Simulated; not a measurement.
Cu3N:

```
Cu N
1.0
     3.80700    0.00000    0.00000
     0.00000    3.80700    0.00000
     0.00000    0.00000    3.80700
Cu N
3 1
Cartesian
  0.0000 0.0000 1.9035
  0.0000 1.9035 0.0000
  1.9035 0.0000 0.0000
  0.0000 0.0000 0.0000
```

```yaml
Program: an electronic-structure code
Task: relaxation of cell and atoms
Functional: revPBE
Potentials_or_basis: built-in PAW
Cutoff: "420 eV (not typed: the program's choice for these potentials)"
k_mesh: 7 × 7 × 7
Occupations: fermi-dirac, width 0.05 eV
Spin: no spin polarisation
```

At the start: volume 13.79 Å³/atom.

Problem. How do energy, volume and symmetry change on relaxing?

Solution. It ends after 7 steps and the volume is 14.35 Å³/atom (+4.0 %); space group Pm-3m (No. 221, to 0.05 Å).

The path:
```csv
step,energy change (eV),largest force (eV/Å),volume (Å³)
1,0.0000,0.0000,55.18
2,-0.0190,0.0000,56.08
3,-0.0275,0.0000,57.28
4,-0.0274,0.0000,57.37
5,-0.0310,0.0000,57.37
6,-0.0309,0.0000,57.40
7,-0.0309,0.0000,57.40
```

Final structure:
```xyz
4
Lattice="3.8574 0.0000 0.0000 0.0000 3.8574 0.0000 0.0000 0.0000 3.8574" Properties=species:S:1:pos:R:3 pbc="T T T"
Cu    0.0000    0.0000    1.9287
Cu    0.0000    1.9287    0.0000
Cu    1.9287    0.0000    0.0000
N     0.0000    0.0000    0.0000
```

Caveat: the plane-wave basis is chosen anew once the cell has moved, so the energies of steps on either side of that aren't comparable; the PAW data sets come from PBE, with cores solved anew for the run's functional, which leaves a small shift of forces and pressure.

The revPBE cell relaxation behind this (4 atoms in its input) needed 17 s on 2 threads of Intel Xeon at 2.5 GHz (Skylake/Cascade Lake), with a peak memory of 0.38 GiB. The command was `dft run input.yaml --threads 2 --pin off --max-ram 5632MiB --backend cpu --events-out ev --progress --plain --runs-dir out`. The host was shared with other jobs. The program was a development build.
